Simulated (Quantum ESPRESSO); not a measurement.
**RbBr in Quantum ESPRESSO: convergence with exchange q mesh**

Crystal: RbBr.

```
Rb Br
1.0
     0.00000    3.42700    3.42700
     3.42700    0.00000    3.42700
     3.42700    3.42700    0.00000
Rb Br
1 1
Direct
  0.00000 0.00000 0.00000
  0.50000 0.50000 0.50000
```

```yaml
Program: Quantum ESPRESSO 7.5
Task: single point
Functional: PBE0
Potentials_or_basis: PseudoDojo 0.4.1 SR PBE standard
Cutoff: 626 eV
Density_cutoff: 2503 eV
k_mesh: 4 × 4 × 4
Occupations: fixed
Spin: no spin polarisation
```

These are the settings of the first run; the series varies exchange q mesh, with any setting tied to it.

Hardware: 1 thread of Arm Neoverse V1 (shared host).

| exchange q mesh | energy less the tightest run, at zero smearing (meV/atom) | gap on the mesh (eV) | SCF cycles | CPU time (s) | peak memory (GiB) |
| --- | --- | --- | --- | --- | --- |
| 1 × 1 × 1 | -117.94 | 6.757 | 9 | 11 | 0.09 |
| 2 × 2 × 2 | -1.71 | 6.314 | 9 | 42 | 0.2 |
| 4 × 4 × 4 | 0.00 | 6.257 | 9 | 290 | 0.31 |

Not settled before the last step: the energy (to 1 meV/atom), the gap on the mesh (to 0.01 eV). The tightest run that finished is the yardstick and may itself not be fully converged.
